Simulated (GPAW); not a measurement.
Sb:

```xyz
2
Lattice="2.1542 1.2437 3.7580 -2.1542 1.2437 3.7580 0.0000 -2.4875 3.7580" Properties=species:S:1:pos:R:3 pbc="T T T"
Sb    0.0000    0.0000    8.6416
Sb    0.0000    0.0000    2.6324
```

```yaml
Program: GPAW 26.7.0
Task: relaxation of cell and atoms
Functional: PBEsol
Dispersion: D3(BJ)+ATM
Potentials_or_basis: PAW data sets generated in the run's folder for this functional
Cutoff: 600 eV
Basis: pw
k_mesh: 6 × 6 × 6
Occupations: fermi-dirac, width 0.05 eV
Spin: no spin polarisation
```

At the start: pressure -2.4 GPa; volume 30.21 Å³/atom.

Question: How do energy, volume and symmetry change on relaxing?

Answer: Over 10 steps the energy falls by 14.2 meV/atom and the volume is 28.51 Å³/atom (-5.6 %); space group R-3m (No. 166, to 0.05 Å).

Step by step:
```tsv
step	energy change (eV)	largest force (eV/Å)	pressure (GPa)	volume (Å³)
1	0.0000	0.0049	-2.39	60.41
2	-0.0076	0.0469	-1.88	59.83
3	-0.0204	0.2171	0.10	57.73
4	-0.0217	0.1953	0.12	57.61
5	-0.0274	0.0079	0.12	56.92
6	-0.0276	0.0173	0.01	57.00
7	-0.0278	0.0273	-0.10	57.08
8	-0.0281	0.0293	-0.17	57.12
9	-0.0283	0.0168	-0.12	57.07
10	-0.0284	0.0036	-0.03	57.01
```

Final structure:
```cif
data_structure
_symmetry_space_group_name_H-M 'P 1'
_symmetry_Int_Tables_number 1
_cell_length_a 4.3815
_cell_length_b 4.3815
_cell_length_c 4.3815
_cell_angle_alpha 58.191
_cell_angle_beta 58.191
_cell_angle_gamma 58.191
_cell_volume 57.01
loop_
_atom_site_label
_atom_site_type_symbol
_atom_site_fract_x
_atom_site_fract_y
_atom_site_fract_z
_atom_site_occupancy
Sb1 Sb 0.76369 0.76369 0.76369 1
Sb2 Sb 0.23631 0.23631 0.23631 1
```

Caveat: the real-space grid changes only in steps as the cell moves; pairwise dispersion overbinds metals, which lowers pressure and volume.

Run time: the GPAW run behind this (2 atoms in its input) took 4.3 min (wall time) on one thread of Arm Neoverse V1. The host was shared, so the time is rough.
